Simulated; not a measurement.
# BeSe under changes of volume

One of the cells (16.290 Å³/atom); the others are scaled copies at fixed shape and fractional positions:

```
CELL_PARAMETERS angstrom
0.00000 2.53500 2.53500
2.53500 0.00000 2.53500
2.53500 2.53500 0.00000
ATOMIC_POSITIONS crystal
Se 0.75000 0.75000 0.75000
Be 0.00000 0.00000 0.00000
```

* Program: an electronic-structure code
* Functional: LDA
* Potentials or basis: all-electron LAPW, scalar-relativistic
* Cutoff: 259 eV (chosen from the basis error)
* Basis error allowed: 0.001 eV/atom
* k mesh: 9 × 9 × 9
* Occupations: fermi-dirac, width 0.05 eV
* Spin: no spin polarisation

```csv
volume (Å³/atom),energy over the lowest point (meV/atom),pressure (GPa),gap on the mesh (eV)
15.313,20.89,6.6,2.33
15.639,9.79,4.4,2.38
15.965,2.96,2.4,2.43
16.290,0.00,0.6,2.47
16.616,0.54,-1.1,2.51
16.942,?,?,?
17.268,10.87,-3.9,2.59
```

Problem. What does the run at 16.942 Å³/atom give?

Solution. Energy over the lowest point 4.26 meV/atom; pressure -2.6 GPa; gap on the mesh 2.55 eV.

Worked out: A Birch-Murnaghan fit of order 3 (a polynomial in V^(-2/3)) to the other rows has its minimum at 16.40 Å³/atom with B0 = V·E''(V) = 84 GPa and B' = 3.9. It gives 4.26 meV/atom at 16.942 Å³/atom, against the run's 4.26, and -dE/dV = -2.6 GPa, against -2.6. A straight line through the other rows of the gap, of slope 2.15 eV per unit of ln V, gives 2.55 eV, against the run's 2.55.

Energies are extrapolated to zero smearing.

Caveats: an odd mesh through Γ misses points on the zone boundary, where band edges often lie. Spin-orbit coupling on Se is left out.

Timing: 7 timed runs behind this (LDA single point; inputs of 2 atoms) needed 6.4 to 7.2 s of wall time each (median 6.9 s), on one thread of Arm Neoverse V1. Launch command: `dft run input.yaml --threads 1 --pin off --max-ram 3072MiB --backend cpu --events-out ev --progress --plain --runs-dir out`. The hosts were shared, so the times are rough. The program was a development build.
